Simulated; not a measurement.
# Te₂Mo: a faulty run and its cure

Someone meant to compute Te₂Mo with LDA, plane waves and PAW and wrote this input.

```yaml
crystal:
  lattice:
    - [6.3616090156, 0.0, 0.0]
    - [0.0, 3.48040306, 0.0]
    - [-0.0857412231, 0.0, 36.1758904685]
  atoms:
    - { symbol: Te, position: [0.0672631404, 0.7131214453, 0.4427030679] }
    - { symbol: Te, position: [0.9311956564, 0.2025354474, 0.553162682] }
    - { symbol: Te, position: [0.5418613209, 0.2175094254, 0.463362056] }
    - { symbol: Te, position: [0.4247455952, 0.794710423, 0.5349953608] }
    - { symbol: Mo, position: [0.8279571225, 0.8072772299, 0.503523538] }
    - { symbol: Mo, position: [0.1894060354, 0.186661089, 0.5012968243] }
basis:
  ecutwfc: 420
kpoints:
  mp_grid: { grid: [4, 6, 1] }
hamiltonian:
  xc: lda
scf:
  occupations: { method: gaussian, width: 0.1 }
output:
  forces: true
  stress: true
  eigenvalues: true
relax:
  adjacent_minimum: "off"
  f_tol: 0.005
  max_steps: 1
  cell: { stress_tol: 0.05 }
```

Command:

```bash
dft run input.yaml --threads 1 --pin off --max-ram 2560MiB --backend cpu --events-out ev --progress --plain --runs-dir out
```

The program printed (HF is the Harris–Foulkes energy, dr2 the density residual in eV):

```text
Pseudopotential: Te, paw, valence charge 16, recommended cutoff 420 eV (normal)
Pseudopotential: Mo, paw, valence charge 14, recommended cutoff 420 eV (normal)
Crystal: 6 atoms, lattice volume = 800.969 Å³
Basis set: ecut = 420 eV, 15635 PW (Γ)
Bands: 56, of which v1, the nominal top of the filled ones, is band 46 counted from 1 (45 counted from 0)
Symmetry: 1 space group operations
Space group: P1 (ITA 1), of the structure as read, at distance tolerance 9.3e-5 Å
k-points: 14 of 24 (time reversal used)
PAW frozen core: Te, regenerated for the run's functional, and the local potential with it (the file was generated under x = pbe(κ = 0.804, μ = 0.2195), c = pbe(β = 0.0667))
PAW frozen core: Mo, regenerated for the run's functional, and the local potential with it (the file was generated under x = pbe(κ = 0.804, μ = 0.2195), c = pbe(β = 0.0667))
Initial density: superposition of atomic densities, corrected by the library's trained network
SCF iter   1: HF=-36993.550344 eV  Δρ=3.96e-3  dr2=1.30e-1
SCF iter   2: HF=-36993.551710 eV  Δρ=2.78e-3  dr2=1.90e-1
SCF iter   3: HF=-36993.535702 eV  Δρ=1.38e-3  dr2=6.32e-2
SCF iter   4: HF=-36993.529632 eV  Δρ=3.73e-4  dr2=4.73e-3
   ...
SCF iter  11: HF=-36993.529467 eV  Δρ=1.29e-7  dr2=1.79e-10
SCF iter  12: HF=-36993.529467 eV  Δρ=5.02e-8  dr2=7.07e-11
SCF iter  13: F=-36993.529467 eV  HF=-36993.529467 eV  Δρ=2.43e-8  dr2=7.36e-12
SCF 1 converged in 13 iterations: F = -36993.529467 eV  dr2 = 7.36e-12
relax step   1: F+E_penalty+E_count = -36993.52946664 eV  Δ(F+E_penalty+E_count) = +0.000e0 eV  max|allowed force component| = 4.763e0 eV/Å  Δτ_max = 0.0000 Å  P = +1.410 GPa  Ω = 800.969 Å³  (13 SCF iters, accepted)
Step failed. What follows is not a result of the run: it is the report of the last solve that finished, which converged after 13 SCF iterations.
Free energy (F): -36993.529467 eV
E sigma→0 (E₀):  -36993.525093 eV
Entropy (-TS):   -0.008746 eV (-1.458 meV/atom)
Fermi energy:    -1.462055 eV
--- Forces (eV/Å), atoms counted from 1 ---
  atom   1  Te     0.35079486     0.09763542     1.26770629
  atom   2  Te    -0.30862150     3.09491392     4.71675611
  atom   3  Te     1.67699239     0.56104506    -0.99256153
  atom   4  Te     2.65968618    -3.23376178     3.23040372
  atom   5  Mo    -2.36924124    -4.08735609    -3.45975944
  atom   6  Mo    -2.00960810     3.56750752    -4.76287889
--- Stress (GPa, compression-positive) ---
        1.572900      -0.283736      -0.114518
       -0.283736       0.421248       0.111734
       -0.114518       0.111734       2.236842
  P = ⅓ Tr σ = 1.4103 GPa (14.103 kbar)
```

Task: Which fault does the input hold?
A. No spin polarisation on a magnet
B. Too few SCF iterations allowed
C. A relaxation cut at too few steps
D. Lattice vectors in bohr read as angstrom
E. A smearing that washes the moments out

Result: C. Forces or stress still stood over their tolerances at the last step allowed. The cure is more steps.

The change to the input:

```diff
 relax:
-  max_steps: 1
+  max_steps: 100
```

The mended run converges, with a pressure of 0.00 GPa, a largest force of 0.002 eV/Å, no gap.

The mended run took 9.4 min on 1 thread of Intel(R) Xeon(R) Processor @ 2.70GHz, on a shared host, peak memory 0.96 GiB.